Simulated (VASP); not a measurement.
# CuI (P4/nmm) in VASP: a series of runs

One crystal, CuI, is run at these levels: PBE; tasks: single point.

Everything below comes from runs of VASP 6.6.1. Logs are shortened: lines on timing, memory, paths and dates and some standing lists are left out, and cuts for length are marked.

**1. The crystal as given**

It takes space group P4/nmm (No. 129, tetragonal). Conventional cell: a = 4.090 Å, b = 4.090 Å, c = 6.551 Å, α = 90.00°, β = 90.00°, γ = 90.00°. Around I (site symmetry 4mm) lie 4 Cu at 2.65 Å. Cu (site symmetry -4m2) is surrounded by 4 I at 2.65 Å and 4 Cu at 2.89 Å.

Measurements of this composition are mostly on another form, of space group No. 216.

**2. Single point, PBE**

Input file INCAR:

```
SYSTEM = CuI
PREC     = Accurate       ! precision mode
ENCUT    = 520            ! plane-wave cutoff, eV
EDIFF    = 1E-6           ! SCF threshold, eV
ISMEAR   = 0              ! smearing method
SIGMA    = 0.05           ! smearing width, eV
LREAL    = .False.        ! projectors in reciprocal space
LASPH    = .True.         ! aspherical terms in the spheres
NELM     = 100            ! most SCF steps
ALGO     = Normal         ! electronic algorithm
ISIF     = 2              ! what is computed and relaxed
LWAVE    = .False.        ! write WAVECAR
LCHARG   = .False.        ! write CHGCAR
GGA      = PE             ! functional
NBANDS   = 26             ! bands
ADDGRID  = .False.
```

Input file KPOINTS:

```
Automatic mesh
0
Gamma
  2 2 2
  0 0 0
```

Input file POSCAR:

```
CuI
1.0
    4.0901961900      0.0000000000      0.0000000000
    0.0000000000      4.0901961900      0.0000000000
    0.0000000000      0.0000000000      6.5514580400
I Cu
2 2
Direct
    0.0000000000      0.5000000000      0.7430343600
    0.5000000000      0.0000000000      0.2569656400
    0.0000000000      0.0000000000      0.0000000000
    0.5000000000      0.5000000000      0.0000000000
```

Potentials or basis: VASP PAW PBE potentials, release 64 (I, Cu).

Command:

```bash
$ cat potpaw_PBE.64/I/POTCAR potpaw_PBE.64/Cu/POTCAR > POTCAR
$ mpirun -np 1 vasp_std > vasp.out
```

OUTCAR:

```text
SYSTEM = CuI
   PREC = Accurate
   ENCUT = 520
   EDIFF = 1E-6
   ISMEAR = 0
   LREAL = .False.
   LASPH = .True.
   NELM = 100
   ISIF = 2
   GGA = PE

 Found      6 irreducible k-points:

 Following reciprocal coordinates:
            Coordinates               Weight
  0.000000  0.000000  0.000000      1.000000
  0.500000  0.000000  0.000000      2.000000
  0.500000  0.500000  0.000000      1.000000
  0.000000  0.000000  0.500000      1.000000
  0.500000  0.000000  0.500000      2.000000
  0.500000  0.500000  0.500000      1.000000
   k-points           NKPTS =      6   k-points in BZ     NKDIM =      6   number of bands    NBANDS=     26
   number of dos      NEDOS =    301   number of ions     NIONS =      4
   total plane-waves  NPLWV =  45000
   dimension x,y,z NGX =    30 NGY =   30 NGZ =   50
   dimension x,y,z NGXF=    60 NGYF=   60 NGZF=  100
   ions per type =               2   2
   NGX,Y,Z   is equivalent  to a cutoff of  12.19, 12.19, 12.69 a.u.
   NGXF,Y,Z  is equivalent  to a cutoff of  24.39, 24.39, 25.38 a.u.
 SYSTEM =  CuI
   PREC   = accura    normal or accurate (medium, high low for compatibility)
   ISTART =      0    job   : 0-new  1-cont  2-samecut
   ICHARG =      2    charge: 1-file 2-atom 10-const
   ISPIN  =      1    spin polarized calculation?
   LNONCOLLINEAR =      F non collinear calculations
   LSORBIT =      F    spin-orbit coupling
   LASPH  =      T    aspherical Exc in radial PAW
   ENCUT  =  520.0 eV  38.22 Ry    6.18 a.u.   7.61  7.61 12.18*2*pi/ulx,y,z
   NELM   =    100;   NELMIN=  2; NELMDL= -5     # of ELM steps
   EDIFF  = 0.1E-05   stopping-criterion for ELM
   LREAL  =      F    real-space projection
   EDIFFG = 0.1E-04   stopping-criterion for IOM
   NSW    =      0    number of steps for IOM
   IBRION =     -1    ionic relax: 0-MD 1-quasi-New 2-CG
   NFREE  =      0    steps in history (QN), initial steepest desc. (CG)
   ISIF   =      2    stress and relaxation
   ISYM   =      2    0-nonsym 1-usesym 2-fastsym
   POTIM  = 0.5000    time-step for ionic-motion
   TEBEG  =    0.0;   TEEND  =   0.0 temperature during run
   PSTRESS=    0.0 pullay stress
   NELECT =      36.0000    total number of electrons
   NUPDOWN=      -1.0000    fix difference up-down
   EMIN   =  10.00;   EMAX   =-10.00  energy-range for DOS
   EFERMI =   0.00;   METHOD = LEGACY
   ISMEAR =     0;   SIGMA  =   0.05  broadening in eV -4-tet -1-fermi 0-gaus
   EFERMI_NEDOS =   21; number of points for ismear=-14 and -15
   IALGO  =     38    algorithm
   IMIX   =      4    mixing-type and parameters
     AMIX     =   0.40;   BMIX     =  1.00
     AMIX_MAG =   1.60;   BMIX_MAG =  1.00
  volume/ion in A,a.u.               =      27.40       184.91
  Fermi-wavevector in a.u.,A,eV,Ry     =   1.129536  2.134514 17.359028  1.275853
  Thomas-Fermi vector in A             =   2.266230
   LORBIT       =      0    0 simple, 1 ext, 2 COOP (PROOUT), +10 PAW based schemes
   GGA     = PE    functional components
   LHFCALC =     F    Hartree Fock is set to
   AEXX    =    0.0000 exact exchange contribution
   IVDW    =     0    specifies the selected vdW correction
   LEPSILON=     F    determine dielectric tensor
   LRPA    =     F    only Hartree local field effects (RPA)
 non-spin polarized calculation
 Gauss-broadening in eV      SIGMA  =   0.05
  energy-cutoff  :      520.00
  volume of cell :      109.60
 maximum number of plane-waves:      2972
   NGX = 15   NGY = 15   NGZ = 25

 number of electron      35.9999971 magnetization

 Free energy of the ion-electron system (eV)
  ---------------------------------------------------
  ext. energy  EPLUGINS =         0.00000000
  ---------------------------------------------------
  free energy    TOTEN  =       -10.33852716 eV

  energy without entropy =      -10.33852716  energy(sigma->0) =      -10.33852716

 E-fermi :   4.6746     XC(G=0):  -8.9323

 val. band max:        4.4378647231   @ k =   0.0000   0.0000   0.0000
 cond. band min:       6.0883210316   @ k =   0.0000   0.0000   0.0000
 fundamental gap:      1.6504563086
 Fermi energy:         4.6746299978

 k-point     1 :       0.0000    0.0000    0.0000
  band No.  band energies     occupation
      1      -9.3711      2.00000
      2      -8.6718      2.00000
      3      -1.3130      2.00000
      4       0.6594      2.00000
      5       0.8563      2.00000
      6       0.8563      2.00000
      7       1.2150      2.00000
      8       1.2150      2.00000
      9       1.7253      2.00000
     10       2.3720      2.00000
     11       2.4883      2.00000
     12       2.8555      2.00000
     13       3.0017      2.00000
     14       3.0017      2.00000
     15       3.1909      2.00000
     16       3.6629      2.00000
     17       4.4379      2.00000
     18       4.4379      2.00000
     19       6.0883      0.00000
     20       7.4779      0.00000
     21       7.8172      0.00000
     22       9.4221      0.00000
     23       9.4221      0.00000
     24       9.5234      0.00000
     25      12.9081      0.00000
     26      13.2554      0.00000

 k-point     2 :       0.5000    0.0000    0.0000
  band No.  band energies     occupation
      1      -8.7552      2.00000
      2      -8.7552      2.00000
      3      -0.6648      2.00000
      4      -0.6648      2.00000
      5       0.2796      2.00000
      6       0.2796      2.00000
      7       1.0714      2.00000
      8       1.0714      2.00000
      9       2.3104      2.00000
     10       2.3104      2.00000
     11       2.3500      2.00000
     12       2.3500      2.00000
     13       2.4504      2.00000
     14       2.4504      2.00000
     15       3.2824      2.00000
     16       3.2824      2.00000
     17       3.9588      2.00000
     18       3.9588      2.00000
     19       8.0720      0.00000
     20       8.0720      0.00000
     21       9.4356      0.00000
     22       9.4356      0.00000
     23      10.8817      0.00000
     24      10.8817      0.00000
     25      10.9451      0.00000
     26      10.9451      0.00000

 k-point     3 :       0.5000    0.5000    0.0000
  band No.  band energies     occupation
      1      -8.4772      2.00000
      2      -8.4772      2.00000
      3      -1.0186      2.00000
      4      -1.0186      2.00000
      5       0.7774      2.00000
      6       0.7774      2.00000
      7       0.7861      2.00000
      8       0.7861      2.00000
      9       1.9802      2.00000
     10       1.9802      2.00000
     11       2.3856      2.00000
     12       2.3856      2.00000
     13       2.6618      2.00000
     14       2.6618      2.00000
     15       2.6967      2.00000
     16       2.6967      2.00000
     17       3.2787      2.00000
     18       3.2787      2.00000
     19       7.1198      0.00000
     20       7.1198      0.00000
     21       7.3018      0.00000
     22       7.3018      0.00000
     23      13.7183      0.00000
     24      13.7183      0.00000
     25      14.0521      0.00000
     26      14.0596      0.00000

 k-point     4 :       0.0000    0.0000    0.5000
  band No.  band energies     occupation
      1      -9.1927      2.00000
      2      -8.8947      2.00000
      3      -0.6702      2.00000
      4      -0.0085      2.00000
      5       0.7589      2.00000
      6       0.7589      2.00000
      7       1.3674      2.00000
      8       1.3674      2.00000
      9       1.7253      2.00000
     10       2.4678      2.00000
     11       2.4972      2.00000
     12       2.8554      2.00000
     13       3.0634      2.00000
     14       3.0767      2.00000
     15       3.0767      2.00000
     16       3.1909      2.00000
     17       4.1522      2.00000
     18       4.1522      2.00000
     19       7.6505      0.00000
     20       7.7366      0.00000
     21       7.9703      0.00000
     22       8.9133      0.00000
     23      10.1401      0.00000
     24      10.1401      0.00000
     25      10.5496      0.00000
     26      11.8695      0.00000

 k-point     5 :       0.5000    0.0000    0.5000
  band No.  band energies     occupation
      1      -8.7498      2.00000
      2      -8.7498      2.00000
      3      -1.0630      2.00000
      4      -1.0630      2.00000
      5       0.7784      2.00000
      6       0.7784      2.00000
      7       1.0693      2.00000
      8       1.0693      2.00000
      9       2.3088      2.00000
     10       2.3088      2.00000
     11       2.3370      2.00000
     12       2.3370      2.00000
     13       2.4451      2.00000
     14       2.4451      2.00000
     15       3.6604      2.00000
     16       3.6604      2.00000
     17       3.9821      2.00000
     18       3.9821      2.00000
     19       6.7517      0.00000
     20       6.7517      0.00000
     21       9.5822      0.00000
     22       9.5822      0.00000
     23      10.4543      0.00000
     24      10.4543      0.00000
     25      12.4505      0.00000
     26      12.4505      0.00000

 k-point     6 :       0.5000    0.5000    0.5000
  band No.  band energies     occupation
      1      -8.4759      2.00000
      2      -8.4759      2.00000
      3      -0.8197      2.00000
      4      -0.8197      2.00000
      5       0.3735      2.00000
      6       0.3735      2.00000
      7       0.7530      2.00000
      8       0.7530      2.00000
      9       2.0227      2.00000
     10       2.0227      2.00000
     11       2.3098      2.00000
     12       2.3098      2.00000
     13       2.6190      2.00000
     14       2.6190      2.00000
     15       2.6618      2.00000
     16       2.6618      2.00000
     17       3.3532      2.00000
     18       3.3532      2.00000
     19       8.4940      0.00000
     20       8.4940      0.00000
     21       8.5256      0.00000
     22       8.5256      0.00000
     23      10.4742      0.00000
     24      10.4742      0.00000
     25      10.6248      0.00000
     26      10.6248      0.00000

------------------------ aborting loop because EDIFF is reached ----------------------------------------

  FORCE on cell =-STRESS in cart. coord.  units (eV):
  Direction    XX          YY          ZZ          XY          YZ          ZX
  --------------------------------------------------------------------------------------
  -------------------------------------------------------------------------------------
  Total        2.9612996      2.9612996      1.4637376      0.0000000     -0.0000000      0.0000000
  in kB       43.2879167     43.2879167     21.3967382      0.0000000     -0.0000000      0.0000000
  external PRESSURE =      35.9908572 kB  Pullay stress =       0.0000000 kB

 VOLUME and BASIS-vectors are now :
 -----------------------------------------------------------------------------
  energy-cutoff  :      520.00
  volume of cell :      109.60
      direct lattice vectors                 reciprocal lattice vectors
     4.090196190  0.000000000  0.000000000     0.244487050  0.000000000  0.000000000
     0.000000000  4.090196190  0.000000000     0.000000000  0.244487050  0.000000000
     0.000000000  0.000000000  6.551458040     0.000000000  0.000000000  0.152637778

 POSITION                                       TOTAL-FORCE (eV/Angst)
 -----------------------------------------------------------------------------------
      0.00000      2.04510      4.86796         0.000000      0.000000     -0.258800
      2.04510      0.00000      1.68350         0.000000      0.000000      0.258800
      0.00000      0.00000      0.00000         0.000000     -0.000000      0.000000
      2.04510      2.04510      0.00000        -0.000000      0.000000      0.000000
 -----------------------------------------------------------------------------------
    total drift:                                0.000000      0.000000      0.000000

  FREE ENERGIE OF THE ION-ELECTRON SYSTEM (eV)
  ---------------------------------------------------
  free  energy   TOTEN  =       -10.3385271580 eV

  energy  without entropy=      -10.3385271580  energy(sigma->0) =      -10.33852716
```

Run time: 13 s. Hardware: 1 thread of AMD EPYC 9R45 (Zen 5), shared host; peak memory 0.17 GiB.

The run converged, but some of its settings lie outside the range that counts as converged, so its numbers aren't taken as properties of the crystal.

What came out:

```yaml
Free_energy: -10.3385 eV
Pressure: 3.6 GPa
Largest_force: 0.259 eV/Å
Band_gap_on_the_k_mesh: 1.65 eV, direct
```

Caveat: the k mesh is coarse (spacing up to 0.77 Å⁻¹), so the values aren't converged; spin-orbit coupling is left out, which moves the levels of the heavy elements; this functional lacks dispersion, which binds the layers, so the pressure and a relaxed spacing across them are unreliable.

**3. Single point, PBE**

INCAR is that of step 2.

KPOINTS is that of step 2.

Input file POSCAR:

```
CuI
1.0
    4.0901961900      0.0000000000      0.0000000000
    0.0000000000      4.0901961900      0.0000000000
    0.0000000000      0.0000000000      6.5514580400
I Cu
2 2
Direct
    0.0121840000      0.4757450000      0.7465020000
    0.5096310000     -0.0232460000      0.2621510000
    0.0134950000     -0.0089700000     -0.0003610000
    0.4915550000      0.5177940000      0.0062190000
```

Potentials or basis: VASP PAW PBE potentials, release 64 (I, Cu).

Command:

```bash
$ cat potpaw_PBE.64/I/POTCAR potpaw_PBE.64/Cu/POTCAR > POTCAR
$ mpirun -np 1 vasp_std > vasp.out
```

It took 17 s on 1 thread of AMD EPYC 9R45 (Zen 5), shared host; peak memory 0.18 GiB.

These settings aren't checked as converged: the numbers below hold their error.

Results:

- Free energy: -10.3129 eV
- Pressure: 3.8 GPa
- Largest force: 0.450 eV/Å
- Band gap on the k mesh: 1.69 eV, direct

Caveat: the k mesh is coarse (spacing up to 0.77 Å⁻¹), so the values aren't converged; spin-orbit coupling is left out, which moves the levels of the heavy elements.

**4. Single point, PBE**

INCAR: that of step 3 with these lines changed.

```diff
@@ -2,3 +2,3 @@
 PREC     = Accurate       ! precision mode
-ENCUT    = 520            ! plane-wave cutoff, eV
+ENCUT    = 650            ! plane-wave cutoff, eV
 EDIFF    = 1E-6           ! SCF threshold, eV
```

KPOINTS is that of step 3.

Input file POSCAR:

```
CuI
1.0
    4.0901961900      0.0000000000      0.0000000000
    0.0000000000      4.0901961900      0.0000000000
    0.0000000000      0.0000000000      6.5514580400
I Cu
2 2
Direct
    0.0000000000      0.5000000000      0.7430343600
    0.5000000000      0.0000000000      0.2569656400
    0.0000000000      0.0000000000      0.0000000000
    0.5000000000      0.5000000000      0.0000000000
```

Potentials or basis: VASP PAW PBE potentials, release 64 (I, Cu).

Command:

```bash
$ cat potpaw_PBE.64/I/POTCAR potpaw_PBE.64/Cu/POTCAR > POTCAR
$ mpirun -np 1 vasp_std > vasp.out
```

OUTCAR:

```text
SYSTEM = CuI
   PREC = Accurate
   ENCUT = 650
   EDIFF = 1E-6
   ISMEAR = 0
   LREAL = .False.
   LASPH = .True.
   NELM = 100
   ISIF = 2
   GGA = PE

 Found      6 irreducible k-points:

 Following reciprocal coordinates:
            Coordinates               Weight
  0.000000  0.000000  0.000000      1.000000
  0.500000  0.000000  0.000000      2.000000
  0.500000  0.500000  0.000000      1.000000
  0.000000  0.000000  0.500000      1.000000
  0.500000  0.000000  0.500000      2.000000
  0.500000  0.500000  0.500000      1.000000
   k-points           NKPTS =      6   k-points in BZ     NKDIM =      6   number of bands    NBANDS=     26
   number of dos      NEDOS =    301   number of ions     NIONS =      4
   total plane-waves  NPLWV =  69984
   dimension x,y,z NGX =    36 NGY =   36 NGZ =   54
   dimension x,y,z NGXF=    72 NGYF=   72 NGZF=  108
   ions per type =               2   2
   NGX,Y,Z   is equivalent  to a cutoff of  14.63, 14.63, 13.70 a.u.
   NGXF,Y,Z  is equivalent  to a cutoff of  29.26, 29.26, 27.41 a.u.
 SYSTEM =  CuI
   PREC   = accura    normal or accurate (medium, high low for compatibility)
   ISTART =      0    job   : 0-new  1-cont  2-samecut
   ICHARG =      2    charge: 1-file 2-atom 10-const
   ISPIN  =      1    spin polarized calculation?
   LNONCOLLINEAR =      F non collinear calculations
[... 57 lines left out ...]
 cond. band min:       6.0883975361   @ k =   0.0000   0.0000   0.0000
 fundamental gap:      1.6506307675
 Fermi energy:         4.6934555914

 k-point     1 :       0.0000    0.0000    0.0000
  band No.  band energies     occupation
      1      -9.3711      2.00000
      2      -8.6718      2.00000
      3      -1.3131      2.00000
      4       0.6594      2.00000
      5       0.8563      2.00000
      6       0.8563      2.00000
[... 163 lines left out ...]
     25      10.6248      0.00000
     26      10.6248      0.00000

------------------------ aborting loop because EDIFF is reached ----------------------------------------

  FORCE on cell =-STRESS in cart. coord.  units (eV):
  Direction    XX          YY          ZZ          XY          YZ          ZX
  --------------------------------------------------------------------------------------
  -------------------------------------------------------------------------------------
  Total        2.9577110      2.9577110      1.4563884      0.0000000     -0.0000000      0.0000000
  in kB       43.2354590     43.2354590     21.2893081      0.0000000     -0.0000000      0.0000000
  external PRESSURE =      35.9200753 kB  Pullay stress =       0.0000000 kB

 VOLUME and BASIS-vectors are now :
 -----------------------------------------------------------------------------
  energy-cutoff  :      650.00
  volume of cell :      109.60
      direct lattice vectors                 reciprocal lattice vectors
     4.090196190  0.000000000  0.000000000     0.244487050  0.000000000  0.000000000
     0.000000000  4.090196190  0.000000000     0.000000000  0.244487050  0.000000000
     0.000000000  0.000000000  6.551458040     0.000000000  0.000000000  0.152637778

 POSITION                                       TOTAL-FORCE (eV/Angst)
 -----------------------------------------------------------------------------------
      0.00000      2.04510      4.86796        -0.000000      0.000000     -0.258156
      2.04510      0.00000      1.68350        -0.000000     -0.000000      0.258156
      0.00000      0.00000      0.00000        -0.000000      0.000000      0.000000
      2.04510      2.04510      0.00000         0.000000     -0.000000      0.000000
 -----------------------------------------------------------------------------------
    total drift:                                0.000000      0.000000     -0.000000

  FREE ENERGIE OF THE ION-ELECTRON SYSTEM (eV)
  ---------------------------------------------------
  free  energy   TOTEN  =       -10.3382545537 eV

  energy  without entropy=      -10.3382545537  energy(sigma->0) =      -10.33825455
```

It took 20 s on 1 thread of AMD EPYC 9R45 (Zen 5), shared host; peak memory 0.21 GiB.

These settings aren't checked as converged: the numbers below hold their error.

Results:

| Quantity | Value |
| --- | --- |
| Free energy | -10.3383 eV |
| Pressure | 3.6 GPa |
| Largest force | 0.258 eV/Å |
| Band gap on the k mesh | 1.65 eV, direct |

Caveat: the k mesh is coarse (spacing up to 0.77 Å⁻¹), so the values aren't converged; spin-orbit coupling is left out, which moves the levels of the heavy elements; this functional lacks dispersion, which binds the layers, so the pressure and a relaxed spacing across them are unreliable.

**5. For comparison**

An earlier run on the cell as given: functional PBE; potentials or basis VASP PAW PBE potentials, release 64 (I, Cu); cutoff 520 eV; k mesh 7 × 7 × 4; occupations fermi-dirac, width 0.05 eV; no spin polarisation.

- Pressure: 1.4 GPa
- Largest force: 0.154 eV/Å
- Band gap on the k mesh: 1.62 eV, direct
